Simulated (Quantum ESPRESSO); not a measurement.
# TiPd under changes of volume

One of the cells (16.079 Å³/atom); the others are scaled copies at fixed shape and fractional positions:

```xyz
2
Lattice="3.1800 0.0000 0.0000 0.0000 3.1800 0.0000 0.0000 0.0000 3.1800" Properties=species:S:1:pos:R:3 pbc="T T T"
Pd    0.0000    0.0000    0.0000
Ti    1.5900    1.5900    1.5900
```

- Program: Quantum ESPRESSO 7.5
- Functional: LDA
- Potentials or basis: GBRV 1.5 LDA
- Cutoff: 612 eV
- Density cutoff: 4898 eV
- k mesh: 8 × 8 × 8
- Occupations: fermi-dirac, width 0.05 eV
- Spin: no spin polarisation

| volume (Å³/atom) | energy over the lowest point (meV/atom) | pressure (GPa) |
| --- | --- | --- |
| 15.114 | 0.00 | -2.1 |
| 15.436 | ? | ? |
| 15.757 | 21.62 | -8.8 |
| 16.079 | 41.80 | -11.6 |
| 16.400 | 67.25 | -14.1 |
| 16.722 | 97.38 | -16.2 |
| 17.043 | 131.68 | -18.2 |

Problem. What does the run at 15.436 Å³/atom give?

Solution. Energy over the lowest point 7.42 meV/atom; pressure -5.7 GPa.

Worked out: A Birch-Murnaghan fit of order 3 (a polynomial in V^(-2/3)) to the other rows has its minimum at 14.96 Å³/atom, just outside them, with B0 = V·E''(V) = 186 GPa and B' = 4.6. It gives 7.46 meV/atom at 15.436 Å³/atom, against the run's 7.42, and -dE/dV = -5.5 GPa, against -5.7.

Energies are extrapolated to zero smearing.

Run times: 7 timed runs behind this (LDA single point; inputs of 2 atoms) took 10 to 18 s of wall time each (median 11 s), on 2 MPI ranks of Arm Neoverse V2. Launch command: `OMP_NUM_THREADS=1 mpirun -n 2 pw.x -nk 2 -in pw.in > pw.out`. The hosts were shared with other jobs, which can slow a run.
